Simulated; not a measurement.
# Bi: the effect of functional

Crystal: Bi.

```
CELL_PARAMETERS angstrom
3.21664 0.00000 0.00000
0.00000 3.20002 0.00000
-0.07991 0.00000 6.40064
ATOMIC_POSITIONS crystal
Bi 0.54425 0.00000 0.74958
Bi 0.45575 0.00000 0.25042
```

This isn't the form of Bi at room conditions, which is rhombohedral.

The cell isn't the ideal one: volume scaled by 0.98.

Alike in all runs:

- Program: an electronic-structure code
- Task: single point
- Potentials or basis: all-electron LAPW, scalar-relativistic
- Cutoff: 192 eV (chosen from the basis error)
- Basis error allowed: 0.001 eV/atom
- k mesh: 8 × 8 × 4
- Occupations: fermi-dirac, width 0.05 eV
- Spin: no spin polarisation

Task: One run gave: pressure 0.7 GPa; largest force 0.01 eV/Å. Which functional did it use?
A. PBEsol
B. LDA
C. r2SCAN

Result: A.

```tsv
functional	pressure (GPa)	largest force (eV/Å)
LDA	-0.7	0.01
PBEsol	0.7	0.01
r2SCAN	2.3	0.02
```

Runs at the PBE level aren't shown here.

Wall times with 2 atoms in the input: LDA single point, 21 s; PBEsol single point, 22 s; r2SCAN single point, 25 s. They ran on one thread of Intel Xeon Platinum 8488C (Sapphire Rapids). The times give a sense of scale, and aren't a controlled comparison. The hosts were shared, and the program was a development build.
